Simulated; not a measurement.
# CsBr (Fm-3m) in the unnamed code: single point with HSE06+D3(BJ)

Aim: the single point of CsBr with HSE06+D3(BJ).

Program: the unnamed code. These are calculated values, not measurements. Logs are shortened: lines on timing, memory, paths and dates and some standing lists are left out, and cuts for length are marked.

## Step 1: The crystal as given

It takes space group Fm-3m (No. 225, cubic). Conventional cell: a = 7.322 Å, b = 7.322 Å, c = 7.322 Å, α = 90.00°, β = 90.00°, γ = 90.00°. Cs (site symmetry m-3m) is surrounded by 6 Br at 3.66 Å. Br (site symmetry m-3m) has 6 Cs at 3.66 Å as nearest neighbours.

The cell comes from a database or a generator and needn't be the stable form of this composition.

## Step 2: Single point, HSE06+D3(BJ), spin-orbit coupling, no magnetisation

Input file input.yaml:

```yaml
crystal:
  lattice:
    - [0.0, 3.6610350593, 3.6610350593]
    - [3.6610350593, 0.0, 3.6610350593]
    - [3.6610350593, 3.6610350593, 0.0]
  atoms:
    - { symbol: Cs, position: [0.0, 0.0, 0.0] }
    - { symbol: Br, position: [0.5, 0.5, 0.5] }
hamiltonian:
  xc: hse06
  pseudopotentials: { kind: paw_fr }
  dispersion: d3bj
magnetization:
  noncollinear: true
  spin_orbit: true
kpoints:
  mp_grid: { grid: [4, 4, 4] }
scf:
  occupations: { method: fermi_dirac, width: 0.02 }
output:
  forces: true
  stress: true
  eigenvalues: true
```

Potentials or basis: unnamed-code PAW.

Started as:

```sh
$ dft run input.yaml --threads 2 --pin off --max-ram 5632MiB --backend cpu --events-out ev --progress --plain --runs-dir out
```

The program printed:

```text
Warning: output.stress: scf.convergence.dr2_threshold = 1e-7 eV (the SCF's general default) is looser than the 2e-10 eV advised for a printed stress (1e-10 eV for each atom of the cell: 2). What an SCF threshold leaves in a stress goes as its square root, and in the free energy as the threshold itself, and one threshold admits the most on a small cell: of the crystals measured, under no hybrid functional and no lock of the moments, on runs that ended without the residual-converged pass, on stresses that held no estimate of that error, the worst erred by over 100 MPa in a component at 1e-7 eV an atom and by under 5 at 1e-10. Set scf.convergence.dr2_threshold to 2e-10 eV or tighter. The threshold is an SCF's pass mark: one that does not reach it within its budget of iterations ends unconverged, or closes short of it on a stop that the run arms, and scf.convergence.dr2_threshold's page says what that costs each kind of run
Warning: output.stress: scf.exx.energy_threshold = 1e-6 eV is looser than the 2e-8 eV advised for a stress under a hybrid functional (1e-8 eV for each atom of the cell: 2). Every SCF of the exchange loop can meet its threshold on dr2 while the loop round them stops early: no threshold on dr2 bounds what that leaves in the stress. Set scf.exx.energy_threshold to 2e-8 eV or tighter. The threshold is the loop's pass mark: a loop that does not reach it within its budget of cycles ends unconverged, and scf.exx.energy_threshold's page has the law
Warning: RAYON_NUM_THREADS=2 ignored (pool sized by the plan → 2); use --threads N
Engine: dft, aarch64-unknown-linux-gnu
Pseudopotentials: kind: paw_fr
Pseudopotential: Cs, paw_fr, valence charge 9, recommended cutoff 420 eV (normal), Cs.paw#standard-fr
Pseudopotential: Br, paw_fr, valence charge 7, recommended cutoff 420 eV (normal), Br.paw#standard-fr
Functional definition: HSE06
  parameter a = 0.25
  parameter omega = 0.11/bohr
  exchange = pbe_x - a*pbe_x_sr(omega) + a*exact_x_sr(omega)
  correlation = pbe_c
non-collinear run that drives no moment, with spin-orbit: no starting moment large enough to seed its density (crystal.atoms[].spin), no starting occupations that ask for one, no magnetisation constraint and no magnetic field, so the semilocal B_xc is pinned to zero
Crystal: 2 atoms, lattice volume = 98.139 Å³
Basis set: ecut = 420 eV, 1917 PW (Γ), exchange–correlation on 72×72×72 points (8 copies of the dense FFT grid, shifted against one another)
Bands: 24, of which v1, the nominal top of the filled ones, is band 16 counted from 1 (15 counted from 0)
Symmetry: 48 space group operations + 48 with time reversal
Magnetic group: BNS 225.117 (UNI 1619), of the structure as read, at distance tolerance 4.6e-5 Å
k-points: 8 of 64
Projection manifold: j_resolved (fully-relativistic pseudo-atomic orbitals)
Non-local potential: Cs, projectors of the file, l = 0: 3, l = 1: 4, l = 2: 4, l = 3: 4
Non-local potential: Br, projectors of the file, l = 0: 2, l = 1: 4, l = 2: 4
PAW form: soft (Blöchl's): semilocal exchange-correlation on the pseudo side does not see the compensation charge
PAW frozen core: Cs, regenerated for the run's functional, and the local potential with it (the file was generated under x = pbe(κ = 0.804, μ = 0.2195149727645171), c = pbe(β = 0.06672455060314922))
PAW frozen core: Br, regenerated for the run's functional, and the local potential with it (the file was generated under x = pbe(κ = 0.804, μ = 0.2195149727645171), c = pbe(β = 0.06672455060314922))
PAW one-centre angular grid: Cs, 194 points (default); XC on 96 Gauss nodes
PAW one-centre angular grid: Br, 110 points (default); XC on 64 Gauss nodes
Initial density: superposition of atomic densities (chi_scale 0.1, normalization cell, long waves kept (reshape's long-wave potential 0.00 eV rms))
Initial wavefunctions: pseudopotential atomic-orbital guess
Functional: x = pbe(κ = 0.804, μ = 0.2195149727645171), c = pbe(β = 0.06672455060314922), warm-up for x = pbe(κ = 0.804, μ = 0.2195149727645171) + 0.25 (exact − pbe) at short range (hse, ω = 0.20786987370883472 Å⁻¹), c = pbe(β = 0.06672455060314922); HSE06 as pw.x's `hse` composes it (authors' and Libxc's form: `xc: wpbeh`)
SCF iter   1: F=—  HF=-8463.132764 eV  |F-HF|=—  |Δ(HF+E_count)|=         —  Δρ=2.37e-2  dr2=1.23e0  dr2_m=0.00e0 (ungated)  ethr=1.00e-1  |M|=0.00e0 ∫|m|=0.00e0 μB  |m|>n=0.0e0 m-floor=0.0e0 τ_xc=0.0e0  β_m=0.30  ⟨swp⟩=8.5  Hψ=752  notcnv=0
preconditioner: auto → none  [insulator: Δε(μ)=3.052 eV  Ē_g=11.305 eV  σ=0.020 eV  W_gap=1.00  n_scr=14 (ndim 8)  ℏωp=14.0 eV  f_vac=0.000  D(μ)=0.00/eV (n_scr^D=0)]
SCF iter   2: F=—  HF=-8462.737886 eV  |F-HF|=—  |Δ(HF+E_count)|=   3.95e-1  Δρ=9.62e-3  dr2=2.04e-1  dr2_m=0.00e0 (ungated)  ethr=7.66e-3  |M|=0.00e0 ∫|m|=0.00e0 μB  |m|>n=0.0e0 m-floor=0.0e0 τ_xc=0.0e0  β_m=0.39  ⟨swp⟩=4.9  Hψ=536  notcnv=0  defer=12
iter 3 solved again at ethr=9.91e-5 eV; its pass at ethr=1.28e-3 eV (dr2=1.59e-2 eV) is discarded
SCF iter   3: F=—  HF=-8462.690944 eV  |F-HF|=—  |Δ(HF+E_count)|=   4.69e-2  Δρ=2.98e-3  dr2=1.59e-2  dr2_m=0.00e0 (ungated)  ethr=9.91e-5  |M|=0.00e0 ∫|m|=0.00e0 μB  |m|>n=0.0e0 m-floor=0.0e0 τ_xc=0.0e0  β_m=0.54  ⟨swp⟩=3.8  Hψ=1056  notcnv=0  defer=26
SCF iter   4: F=-8462.700983 eV  HF=-8462.699751 eV  |F-HF|=1.23e-3  |Δ(HF+E_count)|=   8.81e-3  Δρ=7.73e-4  dr2=9.82e-4  dr2_m=0.00e0 (ungated)  ethr=9.91e-5  |M|=0.00e0 ∫|m|=0.00e0 μB  |m|>n=0.0e0 m-floor=0.0e0 τ_xc=0.0e0  ⟨swp⟩=4.5  Hψ=540  notcnv=0  defer=22
SCF 1 stopped early in 4 iterations: F = -8462.700983 eV  dr2 = 9.82e-4
Projection manifold: j_resolved (fully-relativistic pseudo-atomic orbitals)
Initial density: handed on by an earlier stage of this run
Initial wavefunctions: those handed on with the density
Functional: x = pbe(κ = 0.804, μ = 0.2195149727645171) + 0.25 (exact − pbe) at short range (hse, ω = 0.20786987370883472 Å⁻¹), c = pbe(β = 0.06672455060314922); HSE06 as pw.x's `hse` composes it (authors' and Libxc's form: `xc: wpbeh`)
Exchange kernel: α = 0.2500, screened, ω = 0.2079 Å⁻¹, Wigner–Seitz truncation, v(0) = 1044.9517 eV·Å³, q-mesh 4×4×4, nearest image of the exchange supercell L = 20.71 Å, pair-density grid 20×20×20, without the augmentation charges, whose exchange is taken in its separable form by FFT convolution over the k-point mesh (sized by the pseudopotential files, 30×30×30 at the most), smooth part of the exact exchange by density-matrix convolution
Frozen-core exchange: fock
SCF iter   1: F=—  HF=-8462.628044 eV  |F-HF|=—  |Δ(HF+E_count)|=         —  Δρ=2.71e-3  dr2=8.81e-3  dr2_m=0.00e0 (ungated)  ethr=6.14e-5  |M|=0.00e0 ∫|m|=0.00e0 μB  |m|>n=0.0e0 m-floor=0.0e0 τ_xc=0.0e0  β_m=0.30  ⟨swp⟩=6.9  Hψ=820  notcnv=0
preconditioner: auto → none  [insulator: Δε(μ)=5.271 eV  Ē_g=13.033 eV  σ=0.020 eV  W_gap=1.00  n_scr=14 (ndim 8)  ℏωp=14.0 eV  f_vac=0.076  D(μ)=0.00/eV (n_scr^D=0)]
SCF iter   2: F=—  HF=-8462.627698 eV  |F-HF|=—  |Δ(HF+E_count)|=   3.47e-4  Δρ=1.66e-3  dr2=2.65e-3  dr2_m=0.00e0 (ungated)  ethr=5.01e-5  |M|=0.00e0 ∫|m|=0.00e0 μB  |m|>n=0.0e0 m-floor=0.0e0 τ_xc=0.0e0  β_m=0.61  ⟨swp⟩=3.0  Hψ=492  notcnv=0
SCF iter   3: F=—  HF=-8462.627352 eV  |F-HF|=—  |Δ(HF+E_count)|=   3.46e-4  Δρ=2.87e-4  dr2=3.02e-4  dr2_m=0.00e0 (ungated)  ethr=1.15e-5  |M|=0.00e0 ∫|m|=0.00e0 μB  |m|>n=0.0e0 m-floor=0.0e0 τ_xc=0.0e0  β_m=0.57  ⟨swp⟩=4.4  Hψ=516  notcnv=0  defer=12
SCF iter   4: F=—  HF=-8462.629255 eV  |F-HF|=—  |Δ(HF+E_count)|=   1.90e-3  Δρ=1.54e-4  dr2=3.56e-5  dr2_m=0.00e0 (ungated)  ethr=8.31e-7  |M|=0.00e0 ∫|m|=0.00e0 μB  |m|>n=0.0e0 m-floor=0.0e0 τ_xc=0.0e0  β_m=0.57  ⟨swp⟩=4.9  Hψ=642  notcnv=0  defer=6
SCF iter   5: F=—  HF=-8462.629244 eV  |F-HF|=—  |Δ(HF+E_count)|=   1.06e-5  Δρ=4.01e-5  dr2=3.25e-6  dr2_m=0.00e0 (ungated)  ethr=2.05e-7  |M|=0.00e0 ∫|m|=0.00e0 μB  |m|>n=0.0e0 m-floor=0.0e0 τ_xc=0.0e0  β_m=0.78  ⟨swp⟩=3.0  Hψ=378  notcnv=0
SCF iter   6: F=-8462.629267 eV  HF=-8462.629267 eV  |F-HF|=6.93e-7  |Δ(HF+E_count)|=   2.32e-5  Δρ=2.52e-5  dr2=1.09e-6  dr2_m=0.00e0 (ungated)  ethr=5.35e-9  |M|=0.00e0 ∫|m|=0.00e0 μB  |m|>n=0.0e0 m-floor=0.0e0 τ_xc=0.0e0  ⟨swp⟩=4.9  Hψ=684  notcnv=0  defer=8
SCF 2 stopped early in 6 iterations: F = -8462.629267 eV  dr2 = 1.09e-6
hybrid outer 1: dexx = +2.418e-3 eV, tail = 1.06e-5 eV
Projection manifold: j_resolved (fully-relativistic pseudo-atomic orbitals)
Exchange kernel: α = 0.2500, screened, ω = 0.2079 Å⁻¹, Wigner–Seitz truncation, v(0) = 1044.9517 eV·Å³, q-mesh 4×4×4, nearest image of the exchange supercell L = 20.71 Å, pair-density grid 20×20×20, without the augmentation charges, whose exchange is taken in its separable form by FFT convolution over the k-point mesh (sized by the pseudopotential files, 30×30×30 at the most), smooth part of the exact exchange by density-matrix convolution
Frozen-core exchange: fock
SCF iter   1: F=—  HF=-8462.629565 eV  |F-HF|=—  |Δ(HF+E_count)|=         —  Δρ=2.97e-5  dr2=4.29e-7  dr2_m=0.00e0 (ungated)  ethr=3.32e-7  |M|=0.00e0 ∫|m|=0.00e0 μB  |m|>n=0.0e0 m-floor=0.0e0 τ_xc=0.0e0  β_m=0.30  ⟨swp⟩=5.2  Hψ=570  notcnv=0
preconditioner: auto → none  [insulator: Δε(μ)=5.281 eV  Ē_g=13.042 eV  σ=0.020 eV  W_gap=1.00  n_scr=14 (ndim 8)  ℏωp=14.0 eV  f_vac=0.109  D(μ)=0.00/eV (n_scr^D=0)]
SCF iter   2: F=—  HF=-8462.629565 eV  |F-HF|=—  |Δ(HF+E_count)|=   7.68e-8  Δρ=1.39e-5  dr2=5.70e-8  dr2_m=0.00e0 (ungated)  ethr=2.23e-9  |M|=0.00e0 ∫|m|=0.00e0 μB  |m|>n=0.0e0 m-floor=0.0e0 τ_xc=0.0e0  β_m=0.56  ⟨swp⟩=3.9  Hψ=426  notcnv=0
SCF iter   3: F=—  HF=-8462.629565 eV  |F-HF|=—  |Δ(HF+E_count)|=   2.33e-8  Δρ=5.46e-6  dr2=2.84e-8  dr2_m=0.00e0 (ungated)  ethr=3.22e-10  |M|=0.00e0 ∫|m|=0.00e0 μB  |m|>n=0.0e0 m-floor=0.0e0 τ_xc=0.0e0  β_m=0.63  ⟨swp⟩=3.5  Hψ=456  notcnv=0
SCF iter   4: F=-8462.629565 eV  HF=-8462.629565 eV  |F-HF|=2.35e-10  |Δ(HF+E_count)|=   5.36e-9  Δρ=5.31e-7  dr2=5.79e-9  dr2_m=0.00e0 (ungated)  ethr=1.44e-10  |M|=0.00e0 ∫|m|=0.00e0 μB  |m|>n=0.0e0 m-floor=0.0e0 τ_xc=0.0e0  ⟨swp⟩=3.0  Hψ=366  notcnv=0
SCF 3 converged in 4 iterations: F = -8462.629565 eV  dr2 = 5.79e-9
  Residual-converged pass: ⟨swp⟩=3.2  Hψ=432  notcnv=0  max |occ|·‖R‖ = 2.2e-6 eV (tolerance 2.4e-6 eV)  dr2=5.87e-9  dr2_m=0.00e0 (ungated)  dr2_onsite=8.67e-12  max |Δocc| = 0.0e0
hybrid outer 2: dexx = +1.549e-7 eV, tail = 1.49e-8 eV, Δε = 1.59e-3 eV (about 5.71e-5 eV left of the loop's levels)
hybrid SCF converged: 2 outer / 10 inner (+4 warm-up), last move |dexx| = 1.55e-7 eV, tail = 1.49e-8 eV
Magnetization: |M| = 0.0000 μB,  M = (+0.0000, +0.0000, +0.0000) μB
Absolute magnetization: 0.0000 μB (∫|m|)
  site 0: m = (+0.0000, +0.0000, +0.0000) μB, |m| = 0.0000 μB  (R = 1.51 Å)
  site 1: m = (+0.0000, +0.0000, +0.0000) μB, |m| = 0.0000 μB  (R = 1.51 Å)
Free energy (F): -8462.629565 eV
Frozen-core exchange: fock
Harris-Foulkes:  -8462.629565 eV  (|F-HF|=2.35e-10)
Internal energy: -8462.629565 eV  (E = F + TS)
E sigma→0 (E₀):  -8462.629565 eV
Fermi energy:    3.105708 eV
--- Per-component energies (eV) ---
  E_band       = -103.669374
  E_kinetic    = 276.406850
  E_local      = -523.211568  (includes V_loc(G=0)·N_el)
  E_nonlocal   = 99.994325
  E_hartree    = 163.621578
  E_xc         = -348.873095
  E_vxc        = -185.687360  (∫ρ·V_xc dr)
  E_exx        = -29.470569  (= α·E_x^exact, valence–valence)
  E_paw        = -7378.956559  (= ΣΔE_a)
  E_vpaw       = -39.473089  (= ΣTr[D̂ρ^β])
  E_aug_tail   = -0.000001  (compensation charges beyond the density's cutoff)
  E_ewald      = -721.094786
  E_disp       = -0.531662  (pairwise vdW)
  E_core_change = -0.514070  (= ΣΔE_core)
  E_smearing   = -0.000000  (= −TS)
  E_closure    = -0.000008  (closes the sum)
  Σ components = -8462.629565   (vs F -8462.629565, Δ=-1.82e-12)
--- Forces (eV/Å), atoms counted from 1 ---
  atom   1  Cs     0.00000000    -0.00000000     0.00000000
  atom   2  Br     0.00000000     0.00000000    -0.00000000
  max |Σ_I F_I| component: 2.96e-27 eV/Å
--- Stress (GPa, compression-positive) ---
       -0.738160      -0.000000       0.000000
        0.000000      -0.738160       0.000000
        0.000000       0.000000      -0.738160
  P = ⅓ Tr σ = -0.7382 GPa (-7.382 kbar)
--- Band table (eV; the first three rows and the last of 8) ---
  k-point 0: bands = ["-20.3357", "-20.3357", "-12.7431", "-12.7431", "-7.3065", "-7.3065", "-5.6219", "-5.6219", "-5.6219", "-5.6219", "-0.0947", "-0.0947", "0.4484", "0.4484", "0.4484", "0.4484", "5.7295", "5.7295", "7.9325", "7.9325", "7.9325", "7.9325", "7.9600", "7.9600"]
  k-point 1: bands = ["-20.3245", "-20.3245", "-12.7633", "-12.7633", "-7.3105", "-7.3105", "-5.6411", "-5.6411", "-5.6216", "-5.6216", "-0.3277", "-0.3277", "0.1271", "0.1271", "0.2528", "0.2528", "6.9001", "6.9001", "7.8341", "7.8341", "8.5809", "8.5809", "8.5956", "8.5956"]
  k-point 2: bands = ["-20.3133", "-20.3133", "-12.7834", "-12.7834", "-7.3146", "-7.3146", "-5.6605", "-5.6605", "-5.6209", "-5.6209", "-0.5649", "-0.5649", "-0.1087", "-0.1087", "0.0719", "0.0719", "8.1660", "8.1660", "8.2684", "8.2684", "9.7413", "9.7413", "9.7647", "9.7647"]
  k-point 7: bands = ["-20.3075", "-20.3075", "-12.7510", "-12.7510", "-7.4131", "-7.4131", "-5.8739", "-5.8739", "-5.7035", "-5.7035", "-0.2779", "-0.2779", "0.2040", "0.2040", "0.2808", "0.2808", "7.8060", "7.8060", "7.8178", "7.8178", "8.9789", "8.9789", "9.7134", "9.7134"]
```

It took 87 s on 2 threads of Arm Neoverse V1, shared host; peak memory 1.9 GiB.

Results:

| Item | Value |
| --- | --- |
| Free energy | -8462.6296 eV |
| Pressure | -0.7 GPa |
| Band gap on the k mesh | 5.28 eV, direct |

Caveat: the PAW data sets come from PBE, with cores solved anew for the run's functional, which leaves a small shift of forces and pressure; the thresholds are loose for stress.
